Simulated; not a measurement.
A run of the program is set up as follows.

File input.yaml:

```yaml
crystal:
  lattice:
    - [-2.929960998, 2.929960998, 2.45140301]
    - [2.929960998, -2.929960998, 2.45140301]
    - [2.9891521292, 2.9891521292, -2.45140301]
  atoms:
    - { symbol: Ge, position: [0.84510739, 0.34510739, 0.19021478] }
    - { symbol: Ge, position: [0.65489261, 0.84510739, 0.5] }
    - { symbol: Ge, position: [0.34510739, 0.15489261, 0.5] }
    - { symbol: Ge, position: [0.15489261, 0.65489261, 0.80978522] }
    - { symbol: Fe, position: [0.25, 0.25, 0.0], spin: 3.0 }
    - { symbol: Fe, position: [0.75, 0.75, 0.0], spin: 3.0 }
hamiltonian:
  xc: pbe
  pseudopotentials: { kind: paw }
magnetization:
  spin_polarized: true
kpoints:
  mp_grid: { grid: [5, 5, 5] }
scf:
  occupations: { method: fermi_dirac, width: 0.05 }
output:
  forces: true
  stress: true
  eigenvalues: true
```

Potentials or basis: built-in PAW.

Command:

```bash
$ dft run input.yaml --threads 2 --pin off --max-ram 5632MiB --backend cpu --events-out ev --progress --plain --runs-dir out
```

(1) What does it give for the band gap on the k mesh?

(2) Estimate the pressure.

(3) Estimate the net moment.

Answers

(1) none (metal or under the smearing width).

(2) 0.7 GPa.

(3) 2.44 μB per cell.

Timing: the PBE single point behind this (6 atoms in its input) took 17 s of wall time on 2 threads of Intel Xeon at 2.7 GHz, with a peak memory of 0.57 GiB. The host was shared, so the time is rough. The program was a development build.
